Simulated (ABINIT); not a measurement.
Crystal: TaRu.

```xyz
2
Lattice="3.1870 0.0000 0.0000 0.0000 3.1870 0.0000 0.0000 0.0000 3.1870" Properties=species:S:1:pos:R:3 pbc="T T T"
Ta    1.5935    1.5935    1.5935
Ru    0.0000    0.0000    0.0000
```

Base run:

* Program: ABINIT 10.8.3 (patched build)
* Functional: PBEsol
* Potentials or basis: JTH PAW PBE v2.0
* Cutoff: 626 eV
* k mesh: 8 × 8 × 8
* Occupations: fermi-dirac, width 0.05 eV
* Spin: no spin polarisation

Its results: band gap on the k mesh none (metal or under the smearing width); pressure -10.7 GPa.

**Question.** After a change of settings the same cell gave: band gap on the k mesh none (metal or under the smearing width); pressure -15.5 GPa. Which change was it?
A. functional from PBEsol to AM05
B. functional from PBEsol to r2SCAN
C. functional from PBEsol to LDA
D. functional from PBEsol to BLYP

**Answer.** C.

LDA binds more tightly than PBEsol, so the same cell stands under less pressure.

Caveats: the PAW data sets were made with another functional, which shifts forces and pressure a little; spin-orbit coupling is left out, which moves the levels of the heavy elements.

Runs at the PBE level aren't shown here.

Wall times with 2 atoms in the input: LDA band structure, 56 s; BLYP band structure, 63 s; AM05 band structure, 68 s; PBEsol band structure, 69 s; r2SCAN band structure, 3.5 min; SCAN band structure, 3.6 min. They ran on one thread of Arm Neoverse V1. The times give a sense of scale, and aren't a controlled comparison. The hosts were shared with other jobs.
